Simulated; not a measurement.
## Band structure of LaPb₃

```
La Pb
1.0
     4.90600    0.00000    0.00000
     0.00000    4.90600    0.00000
     0.00000    0.00000    4.90600
La Pb
1 3
Direct
  0.00000 0.00000 0.00000
  0.00000 0.50000 0.50000
  0.50000 0.00000 0.50000
  0.50000 0.50000 0.00000
```

Atoms are numbered in the order listed.

The cell is COD entry 1538830, as deposited and not checked against the literature; nothing was relaxed.

No spin–orbit coupling, which matters for the heavy atoms here.

Computed with DFT, PBE, all-electron LAPW, scalar-relativistic.

The runs use a Γ-centred 7×7×7 k mesh, Fermi–Dirac smearing of 0.05 eV, basis error target 1 meV/atom, no spin polarisation.

Points in fractions of the reciprocal vectors of this cell: Γ (0, 0, 0), X (0, 0.5, 0), M (0.5, 0.5, 0), R (0.5, 0.5, 0.5). The path joins them by straight lines in the order Γ–X–M–Γ–R–X–R–M; legs that retrace an earlier one aren't tabulated. Energies are in eV from the Fermi level.

(1) Is there a gap?

(2) List the levels between -5 and 2.5 eV at the symmetry points.

Answers

(1) none: with an odd electron count and no spin polarisation the bands can't all be full, a metal in this set-up (spin order or a larger cell could open a gap).

(2) 
Γ: -2.38 (×3), 0.77 (×3), 1.53 (×2), 1.68, 1.68 (×3), 1.86 (×3)
X: -2.39 (×2), -1.74, -0.22, 0.09 (×2), 0.83, 1.66, 1.74, 1.75 (×2), 1.84, 1.90, 2.16 (×2), 2.38
M: -3.95, -1.32 (×2), -1.05, 0.21, 0.34 (×2), 1.65 (×2), 1.73, 1.76, 1.94, 2.02, 2.16 (×2), 2.28
R: -4.36, -2.59 (×3), 1.56 (×3), 1.67 (×3), 1.79

Cost: the run behind this (4 atoms in its input) took 72 s on one thread (processor not recorded). The program was a development build.
